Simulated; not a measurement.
A 2-atom cell of MgSe started from a crystallographic database was put through the program (plane waves). The cell was relaxed with r2SCAN and then strained, so it isn't that functional's minimum.

The cell given to it:
```
CELL_PARAMETERS angstrom
0.00000 2.73628 2.89361
2.73628 0.00000 2.89361
2.73628 2.73628 0.00000
ATOMIC_POSITIONS crystal
Mg 0.00000 0.00000 0.00000
Se 0.50000 0.50000 0.50000
```

Main lines of the log:
```
Functional definition: PBE
Crystal: 2 atoms, lattice volume = 43.330 Å³
Basis set: ecut = 420 eV, 885 PW (Γ)
Bands: 17, of which v1, the nominal top of the filled ones, is band 13 counted from 1 (12 counted from 0)
Symmetry: 16 space group operations
Space group: I4/mmm (ITA 139)
k-points: 13 of 64
SCF converged after 7 iterations
Free energy (F): -7395.273086 eV
Fermi energy:    7.104256 eV
--- Per-component energies (eV) ---
  E_band       = -720.722077
  E_kinetic    = 195.903142
  E_local      = -3923.550193
  E_nonlocal   = -501.450365
  E_hartree    = 1727.319958
  E_xc         = -134.181956
  E_vxc        = -136.919077
  E_paw        = -2203.783576
  E_vpaw       = 190.659167
  E_ewald      = -2555.529500
--- Band table (eV; the first three rows and the last of 13) ---
  k-point 0: bands = […, -35.3256, -35.3256, -5.6454, 6.8582, 6.8582, 7.1043, 9.1157, 14.0428, 14.5530, 14.5530]
  k-point 1: bands = […, -35.3265, -35.3255, -5.2127, 4.0916, 6.6582, 6.6690, 10.8260, 13.5452, 14.2348, 14.4160]
  k-point 2: bands = […, -35.3274, -35.3254, -4.6689, 2.3379, 6.3485, 6.5112, 10.6500, 12.7594, 13.2218, 15.0612]
  k-point 12: bands = […, -35.3263, -35.3263, -4.5159, 3.0237, 5.4659, 5.4659, 8.8120, 11.2045, 17.6523, 18.7506]
--- G₀W₀: contour deformation, 7 samples at zero and on the imaginary axis and 2 off it, 64 q-points, 180 empty bands' worth ---
    ik  band        ε_KS         Σx   Σc(E_QP)       V_xc       Z   E_QP_lin       E_QP  E_QP is
     0    12      6.8582   -17.6810     1.7917   -14.9872  0.7670     5.9422     5.9562  root
     0    13      7.1043   -17.5461     1.7153   -14.9487  0.7676     6.2091     6.2221  root
     0    14      9.1157    -8.2980    -3.9670   -12.5712  0.7941     9.4232     9.4220  root
     0    15     14.0428    -4.6263    -4.4668    -9.2976  0.7784    14.2481    14.2473  root
     1    12      6.6582   -17.2475     1.8257   -14.5093  0.7652     5.7310     5.7458  root
     1    13      6.6690   -17.4609     1.8313   -14.7136  0.7659     5.7384     5.7532  root
     1    14     10.8260    -7.1090    -4.1030   -11.4588  0.7896    11.0737    11.0728  root
     1    15     13.5452    -5.4158    -4.5691   -10.2399  0.7688    13.8015    13.8002  root
     2    12      6.3485   -17.0938     1.9311   -14.2262  0.7627     5.3957     5.4119  root
     2    13      6.5112   -17.3364     1.8848   -14.5203  0.7647     5.5643     5.5800  root
     2    14     10.6500    -5.9369    -4.0025   -10.1235  0.7947    10.8345    10.8341  root
     2    15     12.7594    -5.5303    -4.3587   -10.1532  0.7775    13.0250    13.0237  root
     3    12      5.7699   -16.9430     2.0779   -13.9087  0.7587     4.7952     4.8136  root
     3    13      6.1813   -16.7788     1.9491   -13.8924  0.7614     5.2274     5.2441  root
     3    14     10.8766    -7.2240    -4.1064   -11.5960  0.7833    11.1434    11.1423  root
     3    15     12.1871    -4.0978    -4.1440    -8.3365  0.7922    12.2819    12.2817  root
     4    12      4.8795   -16.1207     2.2676   -12.8870  0.7496     3.8910     3.9134  root
     4    13      5.7548   -16.7158     2.0840   -13.6725  0.7579     4.7767     4.7955  root
     4    14     10.3226    -6.2748    -3.9953   -10.4956  0.7889    10.5489    10.5481  root
     4    15     12.9966    -6.3473    -4.3548   -10.9046  0.7752    13.1997    13.1990  root
     6    12      5.0045   -16.7888     2.3570   -13.4396  0.7497     3.9895     4.0124  root
     6    13      5.4911   -16.5322     2.1878   -13.3688  0.7544     4.4952     4.5155  root
     6    14      8.5729    -6.6124    -3.6619   -10.4834  0.7936     8.7826     8.7821  root
     6    15     11.0309    -4.2578    -3.9121    -8.2334  0.7984    11.0945    11.0944  root
     7    12      6.0650   -17.0604     2.0023   -14.1100  0.7613     5.0996     5.1169  root
     7    13      6.0650   -17.0604     2.0023   -14.1100  0.7613     5.0996     5.1169  root
     7    14     10.6069    -7.2363    -4.1142   -11.6351  0.7847    10.8927    10.8915  root
     7    15     12.1925    -4.3302    -4.1584    -8.6082  0.7920    12.3123    12.3120  root
     9    12      4.7477   -15.9398     2.3153   -12.6580  0.7474     3.7578     3.7812  root
     9    13      5.9220   -16.9701     2.0478   -13.9644  0.7600     4.9460     4.9640  root
     9    14     10.5191    -6.3515    -4.0436   -10.6334  0.7886    10.7582    10.7574  root
     9    15     13.2424    -6.5736    -4.4125   -11.2037  0.7732    13.4609    13.4600  root
    12    12      5.4659   -16.8472     2.2113   -13.6535  0.7552     4.4630     4.4835  root
    12    13      5.4659   -16.8472     2.2113   -13.6535  0.7552     4.4630     4.4835  root
    12    14      8.8120    -6.7479    -3.7367   -10.7133  0.7934     9.0414     9.0408  root
    12    15     11.2045    -4.4212    -3.9625    -8.4724  0.7974    11.2932    11.2931  root
```

The points are ik 0 = (0, 0, 0) (Γ), ik 1 = (0, 0, 1/4), ik 2 = (0, 0, -1/2) (L), ik 3 = (0, 1/4, 1/4), ik 4 = (0, 1/4, -1/2), ik 6 = (0, -1/2, -1/2) (X), ik 7 = (1/4, 1/4, 0), ik 9 = (1/4, 1/4, -1/4), ik 12 = (-1/2, -1/2, 0) (X); band 13 is the last filled one.

Q: Which of these blocks stood in the input: relax, gw, phonons, dielectric, magnetization (spin_orbit)?

A: gw. The quasiparticle table needs the gw block.

Q: Which k mesh was typed?

A: 4×4×4, Γ-centred.

Q: How were the bands filled?

A: Fixed occupations.

Run as `dft run input.yaml --threads 4 --pin off --max-ram 4608MiB --backend cpu --events-out ev --progress --plain --runs-dir out`. Wall time 19 s on 4 threads of Arm Neoverse V2 (shared host), load about 0.7 per core; peak host memory 0.5 GiB.

No spin polarisation and no zero-point or thermal motion.

The runs are scalar-relativistic, without spin-orbit coupling.
